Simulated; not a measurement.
# A series in volume scale on TaN

Periodic Kohn-Sham DFT of a crystal at fixed atoms, scaled to volume_scale times the given cell; pressure positive in compression, energy less spherical unpolarised free atoms, largest_vzz the field gradient of largest size among the nuclei. The results are calculated, by an electronic-structure code.

The cell before it is scaled or strained (space group P6_3mc, No. 186):
```
cell vectors (Å)
   3.0500     0.0000     0.0000
  -1.5250     2.6414     0.0000
   0.0000     0.0000     4.9400
atoms (fractions of the cell vectors)
Ta  0.33333  0.66667  0.00000
Ta  0.66667  0.33333  0.50000
N   0.33333  0.66667  0.38500
N   0.66667  0.33333  0.88500
```

Settings of every row: method all-electron LAPW; functional PBE; relativity scalar; k mesh 9x9x5; filling fermi-dirac; smearing width 0.01 eV; basis error target 1 meV/atom; nucleus gaussian.

Atom start moment: 0 on all atoms.

Limits: all rows lie far from zero pressure; cell far from its zero-pressure volume; no spin-orbit coupling on heavy atoms.

```csv
row,volume scale,V (Å³/atom),energy less free atoms (eV/atom),pressure (GPa)
1,0.94,9.353,-7.8583,183.709
2,0.96,9.552,-8.0754,166.086
3,0.98,9.751,-8.2715,149.886
4,0.99,9.85,-8.3622,142.288
5,1,9.949,-8.4483,134.996
6,1.01,10.049,-8.5299,128.002
7,1.02,10.148,-8.6073,121.292
8,1.04,10.347,?,?
9,1.06,10.546,-8.8777,97.075
```

Question: what energy less free atoms and pressure should row 8 give?

Worked fit of energy less free atoms. Take u = (V_r/V)^(2/3) − 1 with V_r = 9.8995 Å³ an atom, which is twice the finite (Eulerian) strain; such expansions in the strain, on which the Birch-Murnaghan equation of state is built, carry the rest volume and the bulk modulus. The shown rows have u = 0.03858, 0.02411, 0.01013, 0.00335, -0.00332, -0.00994, -0.01639, -0.0413. Least squares give energy less free atoms = −8.40564 + 12.8586 × u + 34.539 × u² eV/atom; a straight line predicts inner rows, each left out in turn, worse (root mean square 0.017 against 0.00029 eV/atom). The rows lie off it by -0.0002, 0.0001, 0.0003, 0.0000, -0.0004, 0.0001, -0.0002, 0.0001. The withheld row has u = -0.02904, so the fit gives −8.40564 + 12.8586 × (-0.02904) + 34.539 × (-0.02904)² = -8.7499 eV/atom.

The calculation gave -8.75 eV/atom. The fit lies 0.0001 eV/atom (0.0098 % of the column's range) above it, one unit of the last digit.

Worked fit of pressure. Take u = (V_r/V)^(2/3) − 1 with V_r = 9.8995 Å³ an atom, which is twice the finite (Eulerian) strain; such expansions in the strain, on which the Birch-Murnaghan equation of state is built, carry the rest volume and the bulk modulus. The shown rows have u = 0.03858, 0.02411, 0.01013, 0.00335, -0.00332, -0.00994, -0.01639, -0.0413. Least squares give pressure = 138.6172 + 1090.141 × u + 2040.03 × u² GPa; a straight line predicts inner rows, each left out in turn, worse (root mean square 0.98 against 0.019 GPa). The rows lie off it by -0.002, 0.000, 0.016, -0.004, -0.024, 0.019, -0.006, 0.001 (root mean square 0.013 GPa). The withheld row has u = -0.02904, so the fit gives 138.6172 + 1090.141 × (-0.02904) + 2040.03 × (-0.02904)² = 108.680 GPa.

The calculation gave 108.677 GPa. The fit lies 0.003 GPa (0.0035 % of the column's range) above it; its largest miss of a shown row is 0.024 GPa.

Time and hardware: 9 timed runs behind this (inputs of 4 atoms) needed 57 s to 3.2 min of wall time each (median 95 s), on one thread of Arm Neoverse V1 or Intel Xeon 6975P-C (Granite Rapids). Launch command: `dft run input.yaml --threads 1 --pin off --max-ram 4096MiB --backend cpu --events-out ev --progress --plain --runs-dir out`. The hosts were shared, so the times are rough. The program was a development build.
